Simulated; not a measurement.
# TaTi (Cmmm): equation of state

How stiff is TaTi in PBEsol, and what volume does it want? The cell is scaled to several volumes.

All numbers are computed with an electronic-structure code; they aren't measurements. Logs are shortened: lines on timing, memory, paths and dates and some standing lists are left out, and cuts for length are marked.

## (1) Starting point

The structure is orthorhombic, space group Cmmm (No. 65). Conventional cell: a = 3.266 Å, b = 4.595 Å, c = 4.684 Å, α = 90.00°, β = 90.00°, γ = 90.00°. Ta (site symmetry mmm) is surrounded by 4 Ta at 2.82 Å and 4 Ti at 2.86 Å. Around Ti (site symmetry mmm) lie 4 Ti at 2.82 Å and 4 Ta at 2.86 Å.

The cell comes from a database or a generator and needn't be the stable form of this composition.

## (2) Single point, PBEsol, 16.52 Å³/atom (volume scaled by 0.94)

input.yaml reads:

```yaml
crystal:
  lattice:
    - [1.5995423285, -2.2505918848, 0.0]
    - [1.5995423285, 2.2505918848, 0.0]
    - [0.0, 0.0, 4.5885073962]
  atoms:
    - { symbol: Ta, position: [0.0, 0.0, 0.0] }
    - { symbol: Ti, position: [0.5, 0.5, 0.5] }
hamiltonian:
  xc: pbesol
  pseudopotentials: { kind: paw }
kpoints:
  mp_grid: { grid: [10, 10, 6] }
scf:
  occupations: { method: fermi_dirac, width: 0.05 }
output:
  forces: true
  stress: true
  eigenvalues: true
```

Potentials or basis: built-in PAW.

Started as:

```console
$ dft run input.yaml --threads 2 --pin off --max-ram 5632MiB --backend cpu --events-out ev --progress --plain --runs-dir out
```

What it wrote:

```text
Warning: RAYON_NUM_THREADS=2 ignored (pool sized by the plan → 2); use --threads N
Engine: dft, aarch64-unknown-linux-gnu
Pseudopotentials: kind: paw
Pseudopotential: Ta, paw, valence charge 13, recommended cutoff 420 eV (normal), Ta.paw
Pseudopotential: Ti, paw, valence charge 12, recommended cutoff 420 eV (normal), Ti.paw
Functional definition: PBEsol
  exchange = pbesol_x
  correlation = pbesol_c
Crystal: 2 atoms, lattice volume = 33.036 Å³
Basis set: ecut = 420 eV, 649 PW (Γ), exchange–correlation on 40×40×64 points (8 copies of the dense FFT grid, shifted against one another)
Bands: 17, of which v1, the nominal top of the filled ones, is band 13 counted from 1 (12 counted from 0)
Symmetry: 8 space group operations
Space group: Cmmm (ITA 65), of the structure as read, at distance tolerance 3.2e-5 Å
k-points: 124 of 600
Non-local potential: Ta, projectors of the file, l = 0: 3, l = 1: 2, l = 2: 2, l = 3: 1
Non-local potential: Ti, projectors of the file, l = 0: 3, l = 1: 2, l = 2: 3, l = 3: 1
PAW form: soft (Blöchl's): semilocal exchange-correlation on the pseudo side does not see the compensation charge
PAW frozen core: Ta, regenerated for the run's functional, and the local potential with it (the file was generated under x = pbe(κ = 0.804, μ = 0.2195149727645171), c = pbe(β = 0.06672455060314922))
PAW frozen core: Ti, regenerated for the run's functional, and the local potential with it (the file was generated under x = pbe(κ = 0.804, μ = 0.2195149727645171), c = pbe(β = 0.06672455060314922))
PAW one-centre angular grid: Ta, 590 points (default); XC on 64 Gauss nodes
PAW one-centre angular grid: Ti, 590 points (default); XC on 64 Gauss nodes
Initial density: superposition of atomic densities (neutral atoms: chi_scale 0, normalization atom), corrected by the library's trained network
Initial wavefunctions: pseudopotential atomic-orbital guess
Functional: x = pbesol(κ = 0.804, μ = 0.12345679012345678), c = pbesol(β = 0.046)
SCF iter   1: F=—  HF=-12280.283657 eV  |F-HF|=—  |Δ(HF+E_count)|=         —  Δρ=1.35e-2  dr2=1.54e-1  ethr=1.77e-3  ⟨swp⟩=4.9  Hψ=8847  notcnv=0
preconditioner: auto → none  [metal: Δε(μ)=0.002 eV  Ē_g=4.233 eV  σ=0.050 eV  W_gap=0.01  n_scr=6 (ndim 8)  ℏωp=19.4 eV  f_vac=0.000  D(μ)=3.76/eV (n_scr^D=42)  sad-step TF]
SCF iter   2: F=—  HF=-12280.280657 eV  |F-HF|=—  |Δ(HF+E_count)|=   3.00e-3  Δρ=1.14e-2  dr2=1.11e-1  ethr=6.16e-4  ⟨swp⟩=1.0  Hψ=3103  notcnv=0
SCF iter   3: F=—  HF=-12280.272070 eV  |F-HF|=—  |Δ(HF+E_count)|=   8.59e-3  Δρ=2.39e-3  dr2=2.70e-3  ethr=4.43e-4  ⟨swp⟩=2.0  Hψ=2652  notcnv=0
SCF iter   4: F=—  HF=-12280.271865 eV  |F-HF|=—  |Δ(HF+E_count)|=   2.05e-4  Δρ=7.77e-4  dr2=3.39e-4  ethr=1.08e-5  ⟨swp⟩=2.0  Hψ=2581  notcnv=0
SCF iter   5: F=—  HF=-12280.271810 eV  |F-HF|=—  |Δ(HF+E_count)|=   5.45e-5  Δρ=1.78e-4  dr2=2.39e-5  ethr=1.36e-6  ⟨swp⟩=2.1  Hψ=2507  notcnv=0
SCF iter   6: F=—  HF=-12280.271807 eV  |F-HF|=—  |Δ(HF+E_count)|=   3.15e-6  Δρ=5.37e-5  dr2=1.49e-6  ethr=9.57e-8  ⟨swp⟩=2.1  Hψ=2602  notcnv=0  defer=2
SCF iter   7: F=-12280.271807 eV  HF=-12280.271807 eV  |F-HF|=7.20e-8  |Δ(HF+E_count)|=   1.75e-7  Δρ=1.18e-5  dr2=8.30e-8  ethr=4.00e-10  ⟨swp⟩=3.4  Hψ=7951  notcnv=0
the search or the solves at the SCF's close seem to have found levels that the self-consistency loop had missed (the run counts 1). By its estimate they hold under 1e-12 electrons; where the run keeps them, the occupations were computed again with them
SCF 1 converged in 7 iterations: F = -12280.271807 eV  dr2 = 8.30e-8
SCF converged after 7 iterations
Free energy (F): -12280.271807 eV
Harris-Foulkes:  -12280.271807 eV  (|F-HF|=7.20e-8)
Internal energy: -12280.239229 eV  (E = F + TS)
E sigma→0 (E₀):  -12280.255518 eV
Entropy (-TS):   -0.032578 eV (-16.289 meV/atom)
Fermi energy:    17.073810 eV
--- Per-component energies (eV) ---
  E_band       = -230.120174
  E_kinetic    = 642.440779
  E_local      = -1287.093428  (includes V_loc(G=0)·N_el)
  E_nonlocal   = 27.926438
  E_hartree    = 500.027725
  E_xc         = -314.906676
  E_vxc        = -326.957990  (∫ρ·V_xc dr)
  E_paw        = -9295.650431  (= ΣΔE_a)
  E_vpaw       = -286.491610  (= ΣTr[D̂ρ^β])
  E_aug_tail   = 0.000258  (compensation charges beyond the density's cutoff)
  E_ewald      = -2553.336925
  E_core_change = 0.353031  (= ΣΔE_core)
  E_smearing   = -0.032578  (= −TS)
  E_closure    = 0.000000  (closes the sum)
  Σ components = -12280.271807   (vs F -12280.271807, Δ=0.00e0)
--- Forces (eV/Å), atoms counted from 1 ---
  atom   1  Ta     0.00000000     0.00000000     0.00000000
  atom   2  Ti     0.00000000     0.00000000     0.00000000
  max |Σ_I F_I| component: 0.00e0 eV/Å
--- Stress (GPa, compression-positive) ---
        5.190439       0.000000      -0.000000
        0.000000       6.929004       0.000000
       -0.000000       0.000000       4.152018
  P = ⅓ Tr σ = 5.4238 GPa (54.238 kbar)
--- Band table (eV; the first three rows and the last of 124) ---
  k-point 0: bands = ["-49.7774", "-38.9607", "-16.6575", "-15.8951", "-15.6063", "-15.1060", "-15.0307", "-14.9583", "9.8246", "13.4225", "15.8540", "17.8939", "17.9539", "18.1342", "18.5438", "20.0344", "20.1486"]
  k-point 1: bands = ["-49.7773", "-38.9611", "-16.6126", "-15.8880", "-15.6062", "-15.1600", "-15.0391", "-14.9583", "10.0756", "13.4273", "15.9433", "17.7577", "17.8596", "18.0075", "18.3668", "19.9660", "20.1392"]
  k-point 2: bands = ["-49.7772", "-38.9619", "-16.5114", "-15.8734", "-15.6061", "-15.2794", "-15.0562", "-14.9583", "10.7136", "13.2898", "16.1728", "17.1179", "17.4366", "17.6595", "19.0141", "19.7857", "20.1212"]
  k-point 123: bands = ["-49.6193", "-38.8102", "-16.9788", "-16.4349", "-16.1915", "-15.6736", "-15.3602", "-15.2040", "13.6832", "14.8878", "15.3664", "16.0944", "18.3111", "18.3331", "18.9064", "19.2257", "21.5496"]
```

Wall time 2.8 s (2 threads of Arm Neoverse V1, shared host); peak memory 0.36 GiB.

What came out:

* Free energy: -12280.2718 eV
* Pressure: 5.4 GPa
* Band gap on the k mesh: none (metal or under the smearing width)

Caveat: the PAW data sets come from PBE, with cores solved anew for the run's functional, which leaves a small shift of forces and pressure.

## (3) Single point, PBEsol, 16.87 Å³/atom (volume scaled by 0.96)

input.yaml: that of step 2 with these lines changed.

```diff
@@ -2,5 +2,5 @@
   lattice:
-    - [1.5995423285, -2.2505918848, 0.0]
-    - [1.5995423285, 2.2505918848, 0.0]
-    - [0.0, 0.0, 4.5885073962]
+    - [1.6108070822, -2.2664416456, 0.0]
+    - [1.6108070822, 2.2664416456, 0.0]
+    - [0.0, 0.0, 4.6208218932]
   atoms:
```

Potentials or basis: built-in PAW.

Started as:

```console
$ dft run input.yaml --threads 2 --pin off --max-ram 5632MiB --backend cpu --events-out ev --progress --plain --runs-dir out
```

Wall time 3.3 s (2 threads of Arm Neoverse V1, shared host); peak memory 0.36 GiB.

It converged, with:

```
Free energy            : -12280.2877 eV
Pressure               : 1.9 GPa
Band gap on the k mesh : none (metal or under the smearing width)
```

Caveat: the PAW data sets come from PBE, with cores solved anew for the run's functional, which leaves a small shift of forces and pressure.

## (4) Single point, PBEsol, 17.22 Å³/atom (volume scaled by 0.98)

input.yaml: that of step 3 with these lines changed.

```diff
@@ -2,5 +2,5 @@
   lattice:
-    - [1.6108070822, -2.2664416456, 0.0]
-    - [1.6108070822, 2.2664416456, 0.0]
-    - [0.0, 0.0, 4.6208218932]
+    - [1.6219164476, -2.2820727716, 0.0]
+    - [1.6219164476, 2.2820727716, 0.0]
+    - [0.0, 0.0, 4.6526906375]
   atoms:
```

Started as:

```console
$ dft run input.yaml --threads 2 --pin off --max-ram 5632MiB --backend cpu --events-out ev --progress --plain --runs-dir out
```

Run time: 2.2 s. Hardware: 2 threads of Arm Neoverse V1, shared host; peak memory 0.36 GiB.

Results (log left out):

```yaml
Free_energy: -12280.2887 eV
Pressure: -1.4 GPa
Band_gap_on_the_k_mesh: none (metal or under the smearing width)
```

Caveat: the PAW data sets come from PBE, with cores solved anew for the run's functional, which leaves a small shift of forces and pressure.

## (5) Single point, PBEsol, 17.57 Å³/atom

input.yaml: that of step 4 with these lines changed.

```diff
@@ -2,5 +2,5 @@
   lattice:
-    - [1.6219164476, -2.2820727716, 0.0]
-    - [1.6219164476, 2.2820727716, 0.0]
-    - [0.0, 0.0, 4.6526906375]
+    - [1.632875675, -2.29749265, 0.0]
+    - [1.632875675, 2.29749265, 0.0]
+    - [0.0, 0.0, 4.68412869]
   atoms:
```

Started as:

```console
$ dft run input.yaml --threads 2 --pin off --max-ram 5632MiB --backend cpu --events-out ev --progress --plain --runs-dir out
```

Wall time 2.3 s (2 threads of Arm Neoverse V1, shared host); peak memory 0.36 GiB.

The run converged. Its results:

* Free energy: -12280.2762 eV
* Pressure: -4.3 GPa
* Band gap on the k mesh: none (metal or under the smearing width)

Caveat: the PAW data sets come from PBE, with cores solved anew for the run's functional, which leaves a small shift of forces and pressure.

## (6) Single point, PBEsol, 17.92 Å³/atom (volume scaled by 1.02)

input.yaml: that of step 5 with these lines changed.

```diff
@@ -2,5 +2,5 @@
   lattice:
-    - [1.632875675, -2.29749265, 0.0]
-    - [1.632875675, 2.29749265, 0.0]
-    - [0.0, 0.0, 4.68412869]
+    - [1.6436897363, -2.3127082765, 0.0]
+    - [1.6436897363, 2.3127082765, 0.0]
+    - [0.0, 0.0, 4.7151503139]
   atoms:
```

Potentials or basis: built-in PAW.

Started as:

```console
$ dft run input.yaml --threads 2 --pin off --max-ram 5632MiB --backend cpu --events-out ev --progress --plain --runs-dir out
```

Wall time 2.6 s (2 threads of Arm Neoverse V1, shared host); peak memory 0.36 GiB.

It converged, with:

```yaml
Free_energy: -12280.2511 eV
Pressure: -7.0 GPa
Band_gap_on_the_k_mesh: none (metal or under the smearing width)
```

Caveat: the PAW data sets come from PBE, with cores solved anew for the run's functional, which leaves a small shift of forces and pressure.

## (7) Single point, PBEsol, 18.28 Å³/atom (volume scaled by 1.04)

input.yaml: that of step 6 with these lines changed.

```diff
@@ -2,5 +2,5 @@
   lattice:
-    - [1.6436897363, -2.3127082765, 0.0]
-    - [1.6436897363, 2.3127082765, 0.0]
-    - [0.0, 0.0, 4.7151503139]
+    - [1.6543633454, -2.3277262836, 0.0]
+    - [1.6543633454, 2.3277262836, 0.0]
+    - [0.0, 0.0, 4.745769031]
   atoms:
```

Started as:

```console
$ dft run input.yaml --threads 2 --pin off --max-ram 5632MiB --backend cpu --events-out ev --progress --plain --runs-dir out
```

It took 2.8 s on 2 threads of Arm Neoverse V1, shared host; peak memory 0.37 GiB.

The run converged. Its results:

* Free energy: -12280.2147 eV
* Pressure: -9.5 GPa
* Band gap on the k mesh: none (metal or under the smearing width)

Caveat: the PAW data sets come from PBE, with cores solved anew for the run's functional, which leaves a small shift of forces and pressure.

## (8) Single point, PBEsol, 18.63 Å³/atom (volume scaled by 1.06)

input.yaml: that of step 7 with these lines changed.

```diff
@@ -2,5 +2,5 @@
   lattice:
-    - [1.6543633454, -2.3277262836, 0.0]
-    - [1.6543633454, 2.3277262836, 0.0]
-    - [0.0, 0.0, 4.745769031]
+    - [1.6649009757, -2.3425529654, 0.0]
+    - [1.6649009757, 2.3425529654, 0.0]
+    - [0.0, 0.0, 4.7759976742]
   atoms:
@@ -19 +19,5 @@
   eigenvalues: true
+  write_density: true
+  write_potential: true
+  elf: true
+  volumetric_format: npy
```

Started as:

```console
$ dft run input.yaml --threads 2 --pin off --max-ram 5632MiB --backend cpu --events-out ev --progress --plain --runs-dir out
```

It took 3 s on 2 threads of Arm Neoverse V1, shared host; peak memory 0.37 GiB.

It converged, with:

```
Free energy            : -12280.1678 eV
Pressure               : -11.8 GPa
Band gap on the k mesh : none (metal or under the smearing width)
```

Caveat: the PAW data sets come from PBE, with cores solved anew for the run's functional, which leaves a small shift of forces and pressure.

## (9) Equation of state, PBEsol

Potentials or basis: built-in PAW.

No new run: the results of the series are fitted here.

Results:

```yaml
Equilibrium_volume: 17.07 Å³/atom
Bulk_modulus_at_fixed_shape_and_positions: 156 GPa
Pressure_derivative_of_the_bulk_modulus: 3.3
```

Energy against volume, from the lowest point:
```tsv
volume (Å³/atom)	energy (meV/atom)
16.518	8.47
16.870	0.52
17.221	0.00
17.573	6.29
17.924	18.81
18.276	37.03
18.627	60.46
```

Caveat: the cell was scaled at fixed shape and fractional positions, which overstates the stiffness of a crystal with free parameters, most of all of layers and chains. Spin-orbit coupling is left out, which matters for the levels of Ta.
